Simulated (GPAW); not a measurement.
# TiC (Fm-3m) in GPAW: settings compared

Aim: see how the results for TiC move with the level of theory and the settings. Levels: PBE+D3(BJ), PBE+D4. Tasks: relaxation of cell and atoms.

Everything below comes from runs of GPAW 26.7.0. Logs are shortened: lines on timing, memory, paths and dates and some standing lists are left out, and cuts for length are marked. The log counts tension as positive stress, the text compression.

**1. The structure**

Symmetry: Fm-3m, No. 225, cubic system. Conventional cell: a = 4.331 Å, b = 4.331 Å, c = 4.331 Å, α = 90.00°, β = 90.00°, γ = 90.00°. Ti (site symmetry m-3m) is surrounded by 6 C at 2.17 Å. C (site symmetry m-3m) is surrounded by 6 Ti at 2.17 Å.

The cell is a database's computed one.

**2. Relaxation of cell and atoms, PBE+D3(BJ)**

The input, run.py:

```python
from ase.calculators.mixing import SumCalculator
from ase.filters import FrechetCellFilter
from ase.io import read, write
from ase.optimize import BFGS
from dftd3.ase import DFTD3
from gpaw import GPAW, PW

atoms = read('TiC.xyz')

calc = GPAW(mode=PW(800),
            xc='PBE',
            kpts={'size': (11, 11, 11), 'gamma': True},
            occupations={'name': 'fermi-dirac', 'width': 0.05},
            nbands=18,
            convergence={'density': 1e-05, 'forces': 0.0001},
            maxiter=150,
            txt='gpaw.txt')
atoms.calc = SumCalculator([calc, DFTD3(method='pbe', damping='d3bj')])
opt = BFGS(FrechetCellFilter(atoms), trajectory='relax.traj', logfile='-')
done = opt.run(fmax=0.02, steps=40)
calc.write('gs.gpw')
write('result.traj', atoms)
print('Converged:', done)
print('Cell:', atoms.cell.cellpar().round(4))
print('Volume:', round(atoms.get_volume(), 4))
print(atoms.get_scaled_positions().round(5))
```

The input, TiC.xyz:

```xyz
2
Lattice="0.0000000000 2.1657188437 2.1657188437 2.1657188437 0.0000000000 2.1657188437 2.1657188437 2.1657188437 0.0000000000" Properties=species:S:1:pos:R:3 pbc="T T T"
Ti     0.0000000000      0.0000000000      0.0000000000
C      2.1657188437      2.1657188437      2.1657188437
```

Potentials or basis: GPAW PAW data sets (gpaw-data 1.2.1), pw.

On the command line:

```bash
$ OMP_NUM_THREADS=1 python run.py
```

gpaw.txt:

```text
__  _  _
 | _ |_)|_||  |
 |__||  | ||/\| - 26.7.0

Input parameters:
  mode=PW(ecut=800.0),
  convergence={'density': 1e-05, 'forces': 0.0001},
  kpts=MonkhorstPack(size=(11, 11, 11), gamma=True),
  maxiter=150,
  nbands=18,
  occupations=Occupations(name='fermi-dirac', width=0.05),
  xc=XC(name='PBE')

Diagonalizing LCAO Hamiltonian
Converting LCAO to pw mode

              C

       Ti

Atoms  # Å, Bohr magnetons
|   | symbol |        x |        y |        z |    initial magnetic moments |
|---|--------|----------|----------|----------|-----------------------------|
| 0 |     Ti | 0.000000 | 0.000000 | 0.000000 | ( 0.0000,  0.0000,  0.0000) |
| 1 |      C | 2.165719 | 2.165719 | 2.165719 | ( 0.0000,  0.0000,  0.0000) |

Unit cell  # Å
| periodic |        x |        y |        z |  lengths |    angles |
|----------|----------|----------|----------|----------|-----------|
|      yes | 0.000000 | 2.165719 | 2.165719 | 3.062789 | 60.000000 |
|      yes | 2.165719 | 0.000000 | 2.165719 | 3.062789 | 60.000000 |
|      yes | 2.165719 | 2.165719 | 0.000000 | 3.062789 | 60.000000 |

Number of symmetries: 48
Symmetry operations  # r_c * U_cc + t_c -> r_c
|    | kind |            matrix            |
|----|------|------------------------------|
|  0 |  σ   |  1, 0, 0,  1, 0,-1,  1,-1, 0 |
|  1 |  C2  |  1, 0, 0,  1,-1, 0,  1, 0,-1 |
|  2 |  E   |  1, 0, 0,  0, 1, 0,  0, 0, 1 |
|  3 |  σ   |  1, 0, 0,  0, 0, 1,  0, 1, 0 |
|  4 |  C4  |  1, 0,-1,  1, 0, 0,  1,-1, 0 |
|  5 |  S6  |  1, 0,-1,  1,-1, 0,  1, 0, 0 |
|  6 |  σ   |  1, 0,-1,  0, 1,-1,  0, 0,-1 |
|  7 |  C3  |  1, 0,-1,  0, 0,-1,  0, 1,-1 |
|  8 |  S6  |  1,-1, 0,  1, 0, 0,  1, 0,-1 |
|  9 |  C4  |  1,-1, 0,  1, 0,-1,  1, 0, 0 |
| 10 |  C3  |  1,-1, 0,  0,-1, 1,  0,-1, 0 |
| 11 |  σ   |  1,-1, 0,  0,-1, 0,  0,-1, 1 |
| 12 |  σ   |  0, 1, 0,  1, 0, 0,  0, 0, 1 |
| 13 |  C4  |  0, 1, 0,  0, 1,-1, -1, 1, 0 |
| 14 |  C3  |  0, 1, 0,  0, 0, 1,  1, 0, 0 |
| 15 |  S6  |  0, 1, 0, -1, 1, 0,  0, 1,-1 |
| 16 |  C2  |  0, 1,-1,  1, 0,-1,  0, 0,-1 |
| 17 |  σ   |  0, 1,-1,  0, 1, 0, -1, 1, 0 |
| 18 |  S4  |  0, 1,-1,  0, 0,-1,  1, 0,-1 |
| 19 |  C4  |  0, 1,-1, -1, 1, 0,  0, 1, 0 |
| 20 |  C3  |  0, 0, 1,  1, 0, 0,  0, 1, 0 |
| 21 |  σ   |  0, 0, 1,  0, 1, 0,  1, 0, 0 |
| 22 |  S6  |  0, 0, 1,  0,-1, 1, -1, 0, 1 |
| 23 |  C4  |  0, 0, 1, -1, 0, 1,  0,-1, 1 |
| 24 |  S4  |  0, 0,-1,  1, 0,-1,  0, 1,-1 |
| 25 |  C3  |  0, 0,-1,  0, 1,-1,  1, 0,-1 |
| 26 |  C2  |  0, 0,-1,  0,-1, 0, -1, 0, 0 |
| 27 |  S6  |  0, 0,-1, -1, 0, 0,  0,-1, 0 |
| 28 |  S4  |  0,-1, 1,  1,-1, 0,  0,-1, 0 |
| 29 |  C4  |  0,-1, 1,  0, 0, 1, -1, 0, 1 |
| 30 |  C2  |  0,-1, 1,  0,-1, 0,  1,-1, 0 |
| 31 |  σ   |  0,-1, 1, -1, 0, 1,  0, 0, 1 |
| 32 |  C3  |  0,-1, 0,  1,-1, 0,  0,-1, 1 |
| 33 |  S6  |  0,-1, 0,  0, 0,-1, -1, 0, 0 |
[... 184 lines left out ...]
|          0 |       -46.353 |     2.000 |
|          1 |       -22.398 |     2.000 |
|          2 |       -22.398 |     2.000 |
|          3 |       -22.398 |     2.000 |
|          4 |        -2.192 |     2.000 |
|          5 |        10.901 |     0.000 |
|          6 |        10.901 |     0.000 |
|          7 |        10.901 |     0.000 |
|          8 |        11.867 |     0.000 |
|          9 |        11.867 |     0.000 |
|         10 |        11.867 |     0.000 |
|         11 |        11.929 |     0.000 |
|         12 |        11.929 |     0.000 |
|        ... |               |           |
|         17 |        30.016 |     0.000 |

No gap
No difference between direct/indirect transitions

Stress tensor  # eV/Ang^3
|         x |         y |         z |
|-----------|-----------|-----------|
| -0.005865 | -0.000000 | -0.000000 |
| -0.000000 | -0.005865 |  0.000000 |
| -0.000000 |  0.000000 | -0.005865 |

Forces  # eV/Ang
|        x |        y |        z |
|----------|----------|----------|
| -0.00000 |  0.00000 | -0.00000 |  # Ti   0
|  0.00000 | -0.00000 | -0.00000 |  # C    1

Interpolating wave functions to new cell

              C

       Ti

Atoms  # Å, Bohr magnetons
|   | symbol |         x |         y |         z |    initial magnetic moments |
|---|--------|-----------|-----------|-----------|-----------------------------|
| 0 |     Ti | -0.000000 | -0.000000 | -0.000000 | ( 0.0000,  0.0000,  0.0000) |
| 1 |      C |  2.159508 |  2.159508 |  2.159508 | ( 0.0000,  0.0000,  0.0000) |

Unit cell  # Å
| periodic |        x |        y |         z |  lengths |    angles |
|----------|----------|----------|-----------|----------|-----------|
|      yes | 0.000000 | 2.159508 |  2.159508 | 3.054005 | 60.000000 |
|      yes | 2.159508 | 0.000000 |  2.159508 | 3.054005 | 60.000000 |
|      yes | 2.159508 | 2.159508 | -0.000000 | 3.054005 | 60.000000 |

Number of symmetries: 48
Symmetry operations  # r_c * U_cc + t_c -> r_c
|    | kind |            matrix            |
|----|------|------------------------------|
|  0 |  σ   |  1, 0, 0,  1, 0,-1,  1,-1, 0 |
|  1 |  C2  |  1, 0, 0,  1,-1, 0,  1, 0,-1 |
|  2 |  E   |  1, 0, 0,  0, 1, 0,  0, 0, 1 |
|  3 |  σ   |  1, 0, 0,  0, 0, 1,  0, 1, 0 |
|  4 |  C4  |  1, 0,-1,  1, 0, 0,  1,-1, 0 |
|  5 |  S6  |  1, 0,-1,  1,-1, 0,  1, 0, 0 |
|  6 |  σ   |  1, 0,-1,  0, 1,-1,  0, 0,-1 |
|  7 |  C3  |  1, 0,-1,  0, 0,-1,  0, 1,-1 |
|  8 |  S6  |  1,-1, 0,  1, 0, 0,  1, 0,-1 |
|  9 |  C4  |  1,-1, 0,  1, 0,-1,  1, 0, 0 |
| 10 |  C3  |  1,-1, 0,  0,-1, 1,  0,-1, 0 |
| 11 |  σ   |  1,-1, 0,  0,-1, 0,  0,-1, 1 |
| 12 |  σ   |  0, 1, 0,  1, 0, 0,  0, 0, 1 |
| 13 |  C4  |  0, 1, 0,  0, 1,-1, -1, 1, 0 |
| 14 |  C3  |  0, 1, 0,  0, 0, 1,  1, 0, 0 |
| 15 |  S6  |  0, 1, 0, -1, 1, 0,  0, 1,-1 |
| 16 |  C2  |  0, 1,-1,  1, 0,-1,  0, 0,-1 |
| 17 |  σ   |  0, 1,-1,  0, 1, 0, -1, 1, 0 |
| 18 |  S4  |  0, 1,-1,  0, 0,-1,  1, 0,-1 |
| 19 |  C4  |  0, 1,-1, -1, 1, 0,  0, 1, 0 |
| 20 |  C3  |  0, 0, 1,  1, 0, 0,  0, 1, 0 |
| 21 |  σ   |  0, 0, 1,  0, 1, 0,  1, 0, 0 |
| 22 |  S6  |  0, 0, 1,  0,-1, 1, -1, 0, 1 |
| 23 |  C4  |  0, 0, 1, -1, 0, 1,  0,-1, 1 |
| 24 |  S4  |  0, 0,-1,  1, 0,-1,  0, 1,-1 |
| 25 |  C3  |  0, 0,-1,  0, 1,-1,  1, 0,-1 |
| 26 |  C2  |  0, 0,-1,  0,-1, 0, -1, 0, 0 |
| 27 |  S6  |  0, 0,-1, -1, 0, 0,  0,-1, 0 |
| 28 |  S4  |  0,-1, 1,  1,-1, 0,  0,-1, 0 |
| 29 |  C4  |  0,-1, 1,  0, 0, 1, -1, 0, 1 |
| 30 |  C2  |  0,-1, 1,  0,-1, 0,  1,-1, 0 |
| 31 |  σ   |  0,-1, 1, -1, 0, 1,  0, 0, 1 |
| 32 |  C3  |  0,-1, 0,  1,-1, 0,  0,-1, 1 |
| 33 |  S6  |  0,-1, 0,  0, 0,-1, -1, 0, 0 |
[... 182 lines left out ...]
|          0 |       -46.218 |     2.000 |
|          1 |       -22.258 |     2.000 |
|          2 |       -22.258 |     2.000 |
|          3 |       -22.258 |     2.000 |
|          4 |        -2.121 |     2.000 |
|          5 |        11.013 |     0.000 |
|          6 |        11.013 |     0.000 |
|          7 |        11.013 |     0.000 |
|          8 |        11.988 |     0.000 |
|          9 |        11.988 |     0.000 |
|         10 |        11.988 |     0.000 |
|         11 |        12.057 |     0.000 |
|         12 |        12.057 |     0.000 |
|        ... |               |           |
|         17 |        30.246 |     0.000 |

No gap
No difference between direct/indirect transitions

Stress tensor  # eV/Ang^3
|         x |         y |         z |
|-----------|-----------|-----------|
| -0.019889 |  0.000000 |  0.000000 |
|  0.000000 | -0.019889 | -0.000000 |
|  0.000000 | -0.000000 | -0.019889 |

Forces  # eV/Ang
|        x |        y |        z |
|----------|----------|----------|
|  0.00000 |  0.00000 | -0.00000 |  # Ti   0
| -0.00000 | -0.00000 |  0.00000 |  # C    1

Interpolating wave functions to new cell

              C

       Ti

Atoms  # Å, Bohr magnetons
|   | symbol |         x |         y |         z |    initial magnetic moments |
|---|--------|-----------|-----------|-----------|-----------------------------|
| 0 |     Ti | -0.000000 | -0.000000 | -0.000000 | ( 0.0000,  0.0000,  0.0000) |
| 1 |      C |  2.147467 |  2.147467 |  2.147467 | ( 0.0000,  0.0000,  0.0000) |

Unit cell  # Å
| periodic |         x |        y |        z |  lengths |    angles |
|----------|-----------|----------|----------|----------|-----------|
|      yes | -0.000000 | 2.147467 | 2.147467 | 3.036977 | 60.000000 |
|      yes |  2.147467 | 0.000000 | 2.147467 | 3.036977 | 60.000000 |
|      yes |  2.147467 | 2.147467 | 0.000000 | 3.036977 | 60.000000 |

Number of symmetries: 48
Symmetry operations  # r_c * U_cc + t_c -> r_c
|    | kind |            matrix            |
|----|------|------------------------------|
|  0 |  σ   |  1, 0, 0,  1, 0,-1,  1,-1, 0 |
|  1 |  C2  |  1, 0, 0,  1,-1, 0,  1, 0,-1 |
|  2 |  E   |  1, 0, 0,  0, 1, 0,  0, 0, 1 |
|  3 |  σ   |  1, 0, 0,  0, 0, 1,  0, 1, 0 |
|  4 |  C4  |  1, 0,-1,  1, 0, 0,  1,-1, 0 |
|  5 |  S6  |  1, 0,-1,  1,-1, 0,  1, 0, 0 |
|  6 |  σ   |  1, 0,-1,  0, 1,-1,  0, 0,-1 |
|  7 |  C3  |  1, 0,-1,  0, 0,-1,  0, 1,-1 |
|  8 |  S6  |  1,-1, 0,  1, 0, 0,  1, 0,-1 |
|  9 |  C4  |  1,-1, 0,  1, 0,-1,  1, 0, 0 |
| 10 |  C3  |  1,-1, 0,  0,-1, 1,  0,-1, 0 |
| 11 |  σ   |  1,-1, 0,  0,-1, 0,  0,-1, 1 |
| 12 |  σ   |  0, 1, 0,  1, 0, 0,  0, 0, 1 |
| 13 |  C4  |  0, 1, 0,  0, 1,-1, -1, 1, 0 |
| 14 |  C3  |  0, 1, 0,  0, 0, 1,  1, 0, 0 |
| 15 |  S6  |  0, 1, 0, -1, 1, 0,  0, 1,-1 |
| 16 |  C2  |  0, 1,-1,  1, 0,-1,  0, 0,-1 |
| 17 |  σ   |  0, 1,-1,  0, 1, 0, -1, 1, 0 |
| 18 |  S4  |  0, 1,-1,  0, 0,-1,  1, 0,-1 |
| 19 |  C4  |  0, 1,-1, -1, 1, 0,  0, 1, 0 |
| 20 |  C3  |  0, 0, 1,  1, 0, 0,  0, 1, 0 |
| 21 |  σ   |  0, 0, 1,  0, 1, 0,  1, 0, 0 |
| 22 |  S6  |  0, 0, 1,  0,-1, 1, -1, 0, 1 |
| 23 |  C4  |  0, 0, 1, -1, 0, 1,  0,-1, 1 |
| 24 |  S4  |  0, 0,-1,  1, 0,-1,  0, 1,-1 |
| 25 |  C3  |  0, 0,-1,  0, 1,-1,  1, 0,-1 |
| 26 |  C2  |  0, 0,-1,  0,-1, 0, -1, 0, 0 |
| 27 |  S6  |  0, 0,-1, -1, 0, 0,  0,-1, 0 |
| 28 |  S4  |  0,-1, 1,  1,-1, 0,  0,-1, 0 |
| 29 |  C4  |  0,-1, 1,  0, 0, 1, -1, 0, 1 |
| 30 |  C2  |  0,-1, 1,  0,-1, 0,  1,-1, 0 |
| 31 |  σ   |  0,-1, 1, -1, 0, 1,  0, 0, 1 |
| 32 |  C3  |  0,-1, 0,  1,-1, 0,  0,-1, 1 |
| 33 |  S6  |  0,-1, 0,  0, 0,-1, -1, 0, 0 |
[... 183 lines left out ...]
|          0 |       -45.952 |     2.000 |
|          1 |       -21.984 |     2.000 |
|          2 |       -21.984 |     2.000 |
|          3 |       -21.984 |     2.000 |
|          4 |        -1.982 |     2.000 |
|          5 |        11.235 |     0.000 |
|          6 |        11.235 |     0.000 |
|          7 |        11.235 |     0.000 |
|          8 |        12.225 |     0.000 |
|          9 |        12.225 |     0.000 |
|         10 |        12.225 |     0.000 |
|         11 |        12.310 |     0.000 |
|         12 |        12.310 |     0.000 |
|        ... |               |           |
|         17 |        30.699 |     0.000 |

No gap
No difference between direct/indirect transitions

Stress tensor  # eV/Ang^3
|         x |         y |         z |
|-----------|-----------|-----------|
| -0.048611 |  0.000000 | -0.000000 |
|  0.000000 | -0.048611 |  0.000000 |
| -0.000000 |  0.000000 | -0.048611 |

Forces  # eV/Ang
|        x |        y |        z |
|----------|----------|----------|
| -0.00000 |  0.00000 | -0.00000 |  # Ti   0
|  0.00000 | -0.00000 |  0.00000 |  # C    1

# Writing to gs.gpw (mode='')
```

Run time: 45 s. Hardware: 1 thread of Arm Neoverse V2, shared host; peak memory 0.22 GiB.

What came out:

- Free energy: -18.4670 eV
- Relaxed volume: 9.90 Å³/atom
- Relaxed cell: a = 3.037 Å, b = 3.037 Å, c = 3.037 Å, α = 60.00°, β = 60.00°, γ = 60.00°
- Space group after relaxing (to 0.05 Å): Fm-3m (No. 225)
- Energy gained by relaxing: 4.2 meV/atom
- Ionic steps: 3
- Pressure after relaxing: 0.1 GPa
- Band gap on the k mesh: none (metal or under the smearing width)
- Dispersion energy per atom: -0.457 eV

Step by step:
```csv
step,energy change (eV),largest force (eV/Å),pressure (GPa),volume (Å³)
1,0.0000,0.0000,-6.34,20.32
2,-0.0052,0.0000,-4.23,20.14
3,-0.0084,0.0000,0.11,19.81
```

Final structure:
```cif
data_structure
_symmetry_space_group_name_H-M 'P 1'
_symmetry_Int_Tables_number 1
_cell_length_a 3.0370
_cell_length_b 3.0370
_cell_length_c 3.0370
_cell_angle_alpha 60.000
_cell_angle_beta 60.000
_cell_angle_gamma 60.000
_cell_volume 19.81
loop_
_atom_site_label
_atom_site_type_symbol
_atom_site_fract_x
_atom_site_fract_y
_atom_site_fract_z
_atom_site_occupancy
Ti1 Ti 0.00000 0.00000 0.00000 1
C1 C 0.50000 0.50000 0.50000 1
```

Levels at points of the mesh, in eV from the Fermi level:
```
           k point  band 4  band 5  band 6  band 7  band 8  band 9  band 10  band 11  band 12  band 13
(0.00, 0.00, 0.00)  -32.57  -12.57    0.65    0.65    0.65    1.64     1.64     1.64     1.72     1.72
```

Caveat: the real-space grid changes only in steps as the cell moves; pairwise dispersion overbinds metals, which lowers pressure and volume.

**3. Relaxation of cell and atoms, PBE+D4, target pressure 5 GPa, at which the enthalpy is minimised**

run.py: that of step 2 with these lines changed.

```diff
@@ -3,4 +3,5 @@
 from ase.io import read, write
-from ase.optimize import BFGS
-from dftd3.ase import DFTD3
+from ase.optimize import FIRE
+from ase.units import GPa
+from dftd4.ase import DFTD4
 from gpaw import GPAW, PW
@@ -17,5 +18,5 @@
             txt='gpaw.txt')
-atoms.calc = SumCalculator([calc, DFTD3(method='pbe', damping='d3bj')])
-opt = BFGS(FrechetCellFilter(atoms), trajectory='relax.traj', logfile='-')
-done = opt.run(fmax=0.02, steps=40)
+atoms.calc = SumCalculator([calc, DFTD4(method='pbe')])
+opt = FIRE(FrechetCellFilter(atoms, scalar_pressure=5 * GPa), trajectory='relax.traj', logfile='-')
+done = opt.run(fmax=0.05, steps=100)
 calc.write('gs.gpw')
```

TiC.xyz is that of step 2.

Potentials or basis: GPAW PAW data sets (gpaw-data 1.2.1), pw.

On the command line:

```bash
$ OMP_NUM_THREADS=1 python run.py
```

It took 3.8 min on 1 thread of Arm Neoverse V2, shared host; peak memory 0.42 GiB.

The run converged. Its results:

| Item | Value |
| --- | --- |
| Free energy | -18.1152 eV |
| Relaxed volume | 9.79 Å³/atom |
| Relaxed cell | a = 3.026 Å, b = 3.026 Å, c = 3.026 Å, α = 59.99°, β = 59.99°, γ = 59.99° |
| Space group after relaxing (to 0.05 Å) | Fm-3m (No. 225) |
| Energy change on relaxing (the enthalpy is what falls) | +3.1 meV/atom |
| Ionic steps | 8 |
| Pressure after relaxing | 5.8 GPa |
| Band gap on the k mesh | none (metal or under the smearing width) |
| Dispersion energy per atom | -0.288 eV |

Step by step:
| step | energy change (eV) | largest force (eV/Å) | pressure (GPa) | volume (Å³) |
| --- | --- | --- | --- | --- |
| 1 | 0.0000 | 0.0000 | -3.86 | 20.32 |
| 2 | -0.0024 | 0.0000 | -1.75 | 20.15 |
| 3 | -0.0011 | 0.0000 | 2.12 | 19.85 |
| 4 | 0.0098 | 0.0000 | 7.00 | 19.51 |
| 5 | 0.0094 | 0.0000 | 6.87 | 19.52 |
| 6 | 0.0086 | 0.0000 | 6.62 | 19.53 |
| 7 | 0.0075 | 0.0000 | 6.26 | 19.56 |
| 8 | 0.0062 | 0.0000 | 5.82 | 19.59 |

Final structure:
```
Ti C
1.0
     0.00019    2.13960    2.13960
     2.13960    0.00019    2.13960
     2.13960    2.13960    0.00019
Ti C
1 1
Cartesian
  0.0000 0.0000 0.0000
  2.1397 2.1397 2.1397
```

Levels at points of the mesh, in eV from the Fermi level:
```csv
k point,band 6,band 7,band 8,band 9,band 10,band 11
"(0.00, 0.00, 0.00)",0.65,0.65,0.65,1.65,1.65,1.65
```

Caveat: the real-space grid changes only in steps as the cell moves; pairwise dispersion overbinds metals, which lowers pressure and volume.
